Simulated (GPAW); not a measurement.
Crystal: ScGe.

```
CELL_PARAMETERS angstrom
2.00485 -5.05084 0.00000
2.00485 5.05084 0.00000
0.00000 0.00000 3.77495
ATOMIC_POSITIONS crystal
Ge 0.41049 0.58951 0.75000
Ge 0.58951 0.41049 0.25000
Sc 0.13699 0.86301 0.75000
Sc 0.86301 0.13699 0.25000
```

The cell comes from a database or a generator and needn't be the stable form of this composition.

```yaml
Program: GPAW 26.7.0
Task: relaxation of cell and atoms
Functional: PBEsol
Potentials_or_basis: PAW data sets generated in the run's folder for this functional
Cutoff: 600 eV
Basis: pw
k_mesh: 5 × 5 × 5
Occupations: fermi-dirac, width 0.05 eV
Spin: no spin polarisation
```

At the start: pressure -2.6 GPa; volume 19.11 Å³/atom.

Where does the relaxation end?

Over 6 steps the energy falls by 4.5 meV/atom and the volume is 18.60 Å³/atom (-2.7 %); space group Cmcm (No. 63, to 0.05 Å).

Step by step:
```
step  energy change (eV)  largest force (eV/Å)  pressure (GPa)  volume (Å³)
   1              0.0000                0.0799           -2.58        76.45
   2             -0.0040                0.0685           -2.28        76.20
   3             -0.0179                0.0354            0.10        74.33
   4             -0.0180                0.0272            0.02        74.38
   5             -0.0181                0.0056           -0.05        74.43
   6             -0.0182                0.0097           -0.03        74.41
```

Final structure:
```cif
data_structure
_symmetry_space_group_name_H-M 'P 1'
_symmetry_Int_Tables_number 1
_cell_length_a 5.3776
_cell_length_b 5.3776
_cell_length_c 3.7518
_cell_angle_alpha 90.000
_cell_angle_beta 90.000
_cell_angle_gamma 136.700
_cell_volume 74.41
loop_
_atom_site_label
_atom_site_type_symbol
_atom_site_fract_x
_atom_site_fract_y
_atom_site_fract_z
_atom_site_occupancy
Ge1 Ge 0.41003 0.58997 0.75000 1
Ge2 Ge 0.58997 0.41003 0.25000 1
Sc1 Sc 0.13621 0.86379 0.75000 1
Sc2 Sc 0.86379 0.13621 0.25000 1
```

Caveat: the real-space grid changes only in steps as the cell moves.

Time and hardware: the PBEsol cell relaxation behind this (4 atoms in its input) took 4.6 min (wall time) on one thread of Arm Neoverse V2. The host was shared with other jobs, which can slow a run.
